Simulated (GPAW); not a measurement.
# ZrC (Fm-3m) in GPAW: equation of state with r2SCAN

Aim: the equation of state of ZrC with r2SCAN.

Program: GPAW 26.7.0. These are calculated values, not measurements. Logs are shortened: lines on timing, memory, paths and dates and some standing lists are left out, and cuts for length are marked. The log counts tension as positive stress, the text compression.

### Step 1. The crystal as given

Symmetry: Fm-3m, No. 225, cubic system. The conventional cell has a = 4.730 Å, b = 4.730 Å, c = 4.730 Å, α = 90.00°, β = 90.00°, γ = 90.00°. Around Zr (site symmetry m-3m) lie 6 C at 2.37 Å. Around C (site symmetry m-3m) lie 6 Zr at 2.37 Å.

### Step 2. Equation of state, r2SCAN

run.py

```python
from ase import Atoms
from ase.eos import EquationOfState
from ase.io import Trajectory
from ase.units import GPa
from gpaw import GPAW, PW

atoms = Atoms(['Zr', 'C'],
              cell=[[0.0, 2.365, 2.365],
                    [2.365, 0.0, 2.365],
                    [2.365, 2.365, 0.0]],
              scaled_positions=[[0.5, 0.5, 0.5],
                                [0.0, 0.0, 0.0]],
              pbc=True)

traj = Trajectory('eos.traj', 'w')
volumes, energies = [], []
for x in [0.94, 0.96, 0.98, 1.0, 1.02, 1.04, 1.06]:
    a = atoms.copy()
    a.set_cell(atoms.cell * x**(1 / 3), scale_atoms=True)
    calc = GPAW(mode=PW(800),
                xc='MGGA_X_R2SCAN+MGGA_C_R2SCAN',
                kpts={'size': (10, 10, 10), 'gamma': True},
                occupations={'name': 'fermi-dirac', 'width': 0.05},
                nbands=18,
                convergence={'density': 1e-05, 'energy': 1e-05},
                maxiter=150,
                txt=f'eos-{x:.2f}.txt')
    a.calc = calc
    energies.append(a.get_potential_energy(force_consistent=True))
    volumes.append(a.get_volume())
    p = -a.get_stress()[:3].mean() / GPa
    calc.write(f'eos-{x:.2f}.gpw')
    traj.write(a)
    print(f'{x:.2f} {volumes[-1]:10.4f} A^3 {energies[-1]:14.6f} eV {p:9.3f} GPa', flush=True)

v0, e0, B = EquationOfState(volumes, energies, eos='birchmurnaghan').fit()
print(f'V0 = {v0:.4f} A^3, E0 = {e0:.6f} eV, B0 = {B / GPa:.2f} GPa')
```

Potentials or basis: GPAW PAW data sets (gpaw-data 1.2.1), pw.

Run with:

```
$ OMP_NUM_THREADS=1 python run.py
```

Log:

```text
__  _  _
 | _ |_)|_||  |
 |__||  | ||/\| - 26.7.0

Input parameters:
  mode=PW(ecut=800.0),
  convergence={'density': 1e-05, 'energy': 1e-05},
  kpts=MonkhorstPack(size=(10, 10, 10), gamma=True),
  maxiter=150,
  nbands=18,
  occupations=Occupations(name='fermi-dirac', width=0.05),
  xc=XC(name='MGGA_X_R2SCAN+MGGA_C_R2SCAN')

Diagonalizing LCAO Hamiltonian
Converting LCAO to pw mode

               Zr

       C

Atoms  # Å, Bohr magnetons
|   | symbol |        x |        y |        z |    initial magnetic moments |
|---|--------|----------|----------|----------|-----------------------------|
| 0 |     Zr | 2.316721 | 2.316721 | 2.316721 | ( 0.0000,  0.0000,  0.0000) |
| 1 |      C | 0.000000 | 0.000000 | 0.000000 | ( 0.0000,  0.0000,  0.0000) |

Unit cell  # Å
| periodic |        x |        y |        z |  lengths |    angles |
|----------|----------|----------|----------|----------|-----------|
|      yes | 0.000000 | 2.316721 | 2.316721 | 3.276338 | 60.000000 |
|      yes | 2.316721 | 0.000000 | 2.316721 | 3.276338 | 60.000000 |
|      yes | 2.316721 | 2.316721 | 0.000000 | 3.276338 | 60.000000 |

Number of symmetries: 48
Symmetry operations  # r_c * U_cc + t_c -> r_c
|    | kind |            matrix            |
|----|------|------------------------------|
|  0 |  σ   |  1, 0, 0,  1, 0,-1,  1,-1, 0 |
|  1 |  C2  |  1, 0, 0,  1,-1, 0,  1, 0,-1 |
|  2 |  E   |  1, 0, 0,  0, 1, 0,  0, 0, 1 |
|  3 |  σ   |  1, 0, 0,  0, 0, 1,  0, 1, 0 |
|  4 |  C4  |  1, 0,-1,  1, 0, 0,  1,-1, 0 |
|  5 |  S6  |  1, 0,-1,  1,-1, 0,  1, 0, 0 |
|  6 |  σ   |  1, 0,-1,  0, 1,-1,  0, 0,-1 |
|  7 |  C3  |  1, 0,-1,  0, 0,-1,  0, 1,-1 |
|  8 |  S6  |  1,-1, 0,  1, 0, 0,  1, 0,-1 |
|  9 |  C4  |  1,-1, 0,  1, 0,-1,  1, 0, 0 |
| 10 |  C3  |  1,-1, 0,  0,-1, 1,  0,-1, 0 |
| 11 |  σ   |  1,-1, 0,  0,-1, 0,  0,-1, 1 |
| 12 |  σ   |  0, 1, 0,  1, 0, 0,  0, 0, 1 |
| 13 |  C4  |  0, 1, 0,  0, 1,-1, -1, 1, 0 |
| 14 |  C3  |  0, 1, 0,  0, 0, 1,  1, 0, 0 |
| 15 |  S6  |  0, 1, 0, -1, 1, 0,  0, 1,-1 |
| 16 |  C2  |  0, 1,-1,  1, 0,-1,  0, 0,-1 |
| 17 |  σ   |  0, 1,-1,  0, 1, 0, -1, 1, 0 |
| 18 |  S4  |  0, 1,-1,  0, 0,-1,  1, 0,-1 |
| 19 |  C4  |  0, 1,-1, -1, 1, 0,  0, 1, 0 |
| 20 |  C3  |  0, 0, 1,  1, 0, 0,  0, 1, 0 |
| 21 |  σ   |  0, 0, 1,  0, 1, 0,  1, 0, 0 |
| 22 |  S6  |  0, 0, 1,  0,-1, 1, -1, 0, 1 |
| 23 |  C4  |  0, 0, 1, -1, 0, 1,  0,-1, 1 |
| 24 |  S4  |  0, 0,-1,  1, 0,-1,  0, 1,-1 |
| 25 |  C3  |  0, 0,-1,  0, 1,-1,  1, 0,-1 |
| 26 |  C2  |  0, 0,-1,  0,-1, 0, -1, 0, 0 |
| 27 |  S6  |  0, 0,-1, -1, 0, 0,  0,-1, 0 |
| 28 |  S4  |  0,-1, 1,  1,-1, 0,  0,-1, 0 |
| 29 |  C4  |  0,-1, 1,  0, 0, 1, -1, 0, 1 |
| 30 |  C2  |  0,-1, 1,  0,-1, 0,  1,-1, 0 |
| 31 |  σ   |  0,-1, 1, -1, 0, 1,  0, 0, 1 |
| 32 |  C3  |  0,-1, 0,  1,-1, 0,  0,-1, 1 |
| 33 |  S6  |  0,-1, 0,  0, 0,-1, -1, 0, 0 |
| 34 |  S4  |  0,-1, 0,  0,-1, 1,  1,-1, 0 |
| 35 |  C2  |  0,-1, 0, -1, 0, 0,  0, 0,-1 |
| 36 |  C2  | -1, 1, 0,  0, 1, 0,  0, 1,-1 |
| 37 |  S6  | -1, 1, 0,  0, 1,-1,  0, 1, 0 |
| 38 |  S4  | -1, 1, 0, -1, 0, 1, -1, 0, 0 |
| 39 |  C3  | -1, 1, 0, -1, 0, 0, -1, 0, 1 |
| 40 |  S6  | -1, 0, 1,  0, 0, 1,  0,-1, 1 |
| 41 |  C2  | -1, 0, 1,  0,-1, 1,  0, 0, 1 |
| 42 |  C3  | -1, 0, 1, -1, 1, 0, -1, 0, 0 |
| 43 |  S4  | -1, 0, 1, -1, 0, 0, -1, 1, 0 |
| 44 |  C2  | -1, 0, 0,  0, 0,-1,  0,-1, 0 |
| 45 |  i   | -1, 0, 0,  0,-1, 0,  0, 0,-1 |
| 46 |  σ   | -1, 0, 0, -1, 1, 0, -1, 0, 1 |
| 47 |  C2  | -1, 0, 0, -1, 0, 1, -1, 1, 0 |

BZ-sampling:
  Number of BZ points: 1000
  Number of IBZ points: 47

  Monkhorst-Pack size: [10, 10, 10]
  Monkhorst-Pack shift: [0.05, 0.05, 0.05]

K-points  # in reciprocal-cell coordinates
|     |                                coordinates |     weight |
|-----|--------------------------------------------|------------|
|   0 | (  0.00000000,   0.00000000,   0.00000000) | 0.00100000 |
|   1 | (  0.10000000,   0.10000000,   0.00000000) | 0.00600000 |
|   2 | (  0.10000000,   0.10000000,   0.10000000) | 0.00800000 |
|   3 | (  0.20000000,   0.10000000,   0.10000000) | 0.01200000 |
|   4 | (  0.20000000,   0.20000000,   0.00000000) | 0.00600000 |
|   5 | (  0.20000000,   0.20000000,   0.10000000) | 0.02400000 |
|   6 | (  0.20000000,   0.20000000,   0.20000000) | 0.00800000 |
|   7 | (  0.30000000,   0.20000000,   0.10000000) | 0.02400000 |
|   8 | (  0.30000000,   0.20000000,   0.20000000) | 0.02400000 |
|   9 | (  0.30000000,   0.30000000,   0.00000000) | 0.00600000 |
| ... |                                            |            |
|  46 | (  0.50000000,   0.50000000,   0.50000000) | 0.00400000 |

Plane wave coefficients: 1298
Cutoff: 800.0 eV

Spin-components: 1 (collinear spins)
Bands:           18
Projectors:      11
Spin-degeneracy: 2
Datatype:        complex128

Parallelization:
  kpt:    1
  domain: 1
  band:   1

Density:
  Valence electrons: 16.0
  Components: 1
  Grid points: [24 24 24]
  Charge: 0.0  # |e|

Potential:
  Grid points: [24 24 24]

species:
  Zr:
    name:    Zirconium
    Z:       40.0
    valence: 12
    core:    28
    charge:  0.0  # [|e|]
    compensation charges:
      type: gauss
      rc: 0.40  # [Å]
      lmax: 2
    cutoffs:
      filter: 2.39  # [Å]
      core: 1.59  # [Å]
    projectors
    | kind |    occ | energy [eV] | rcut [Å] |
    |------|--------|-------------|----------|
    |   4s |  2.000 |     -54.478 |    1.323 |
    |   5s |  2.000 |      -4.438 |    1.323 |
    |   4p |  6.000 |     -32.467 |    1.334 |
    |   5p |  0.000 |      -1.470 |    1.334 |
    |   4d |  2.000 |      -3.600 |    1.244 |
    |    d |        |      23.611 |    1.244 |

    Using partial waves for Zr as LCAO basis

  C:
    name:    Carbon
    Z:       6.0
    valence: 4
    core:    2
    charge:  0.0  # [|e|]
    compensation charges:
      type: gauss
      rc: 0.20  # [Å]
      lmax: 2
    cutoffs:
      filter: 1.14  # [Å]
      core: 1.14  # [Å]
    projectors
    | kind |    occ | energy [eV] | rcut [Å] |
    |------|--------|-------------|----------|
    |   2s |  2.000 |     -13.751 |    0.635 |
    |   2p |  2.000 |      -5.284 |    0.635 |
    |    s |        |      13.461 |    0.635 |
    |    p |        |      21.927 |    0.635 |
    |    d |        |       0.000 |    0.635 |

    Using partial waves for C as LCAO basis

Reference energy: -98921.199351  # eV

eigensolver:
  PPCG
  Converge bands: occupied
  niter=2

density mixing:
  MSR1-Mixer
  Pratt-step length: 0.05
  Maximum mixing coefficient: 0.75
  Old densities: 10
  SVD Regularization: 0.005
  Good broyden scale: 1.0
  Trust region scale: 1.0
  Backstep threshold: 4.0
  History deletion threshold: 6.0
  Fourier metric: weight=20.0, sigma=0.015

occupation numbers:
  Fermi-Dirac:
    width: 0.0500  # eV

poisson solver:
  ecut: 6400.0  # eV

xc functional:
  name: MGGA_X_R2SCAN+MGGA_C_R2SCAN with 2 nearest neighbor stencil

convergence criteria:
- Maximum integral of absolute [dens]ity change: 1e-05 electrons / valence electron
- Maximum [total energy] change in last 3 cyles: 1e-05 eV / valence electron
- Maximum integral of absolute [eigenst]ate change: 4e-08 eV^2 / valence electron
maximum number of iterations: 150

SCF iterations
|iter     | |      energy | eigst |  dens |
|---------|-|-------------|-------|-------|
|iter:   1| |  -36.284266 | +0.12 |       |
|iter:   2| |  -31.706264 | -1.08 | -0.84 |
|iter:   3| |  -31.333523 | -0.60 | -0.87 |
|iter:   4| |  -30.602964 | -1.37 | -1.08 |
|iter:   5| |  -30.612501 | -2.50 | -1.79 |
|iter:   6| |  -30.611736 | -3.58 | -2.50 |
|iter:   7| |  -30.611767 | -5.03 | -3.12 |
|iter:   8| |  -30.611769c| -6.17 | -3.95 |
|iter:   9| |  -30.611770c| -6.89 | -4.39 |
|iter:  10| |  -30.611770c| -8.04c| -5.21c|

Converged in 10 steps
Energy contributions relative to reference atoms: (reference = -98921.199351)

Energy contributions:
  Kinetic:          15.483179
  Coulomb:         -16.354610
  Zero:              0.355459
  External:          0.000000
  Xc:              -30.094783
  Entropy:          -0.002028
  Spinorbit:         0.000000
  ----------------------------
  Free energy:     -30.612784
  Extrapolated:    -30.611770

dipole moment: (-9.219225, -9.219225, -9.219225)  # |e|*Ang

Fermi level: 11.059
Eigenvalues  # (at kpt = [0.000, 0.000, 0.000])
| band index |      eig [eV] | occ [0-2] |
|------------|---------------|-----------|
|          0 |       -38.597 |     2.000 |
|          1 |       -15.583 |     2.000 |
|          2 |       -15.583 |     2.000 |
|          3 |       -15.583 |     2.000 |
|          4 |        -1.140 |     2.000 |
|          5 |        11.981 |     0.000 |
|          6 |        11.981 |     0.000 |
|          7 |        11.981 |     0.000 |
|          8 |        12.381 |     0.000 |
|          9 |        12.381 |     0.000 |
|         10 |        12.381 |     0.000 |
|         11 |        14.104 |     0.000 |
|         12 |        14.104 |     0.000 |
|        ... |               |           |
|         17 |        34.951 |     0.000 |

No gap
No difference between direct/indirect transitions

Stress tensor  # eV/Ang^3
|         x |         y |         z |
|-----------|-----------|-----------|
| -0.075717 |  0.000000 |  0.000000 |
|  0.000000 | -0.075717 | -0.000000 |
|  0.000000 | -0.000000 | -0.075717 |

# Writing to eos-0.94.gpw (mode='')
```

Run time: 4.7 min. Hardware: 1 thread of Intel Xeon 6975P-C (Granite Rapids), shared host; peak memory 0.8 GiB.

What came out:

```
Equilibrium volume : 13.06 Å³/atom (rough: see the caveat)
Bulk modulus       : 229 GPa (rough)
```

Energy against volume, from the lowest point:
```tsv
volume (Å³/atom)	energy (meV/atom)
12.434	22.64
12.699	6.93
12.963	0.00
13.228	1.03
13.493	9.22
13.757	23.94
14.022	44.53
```

Caveat: the PAW data sets were made with another functional, which shifts forces and pressure a little.
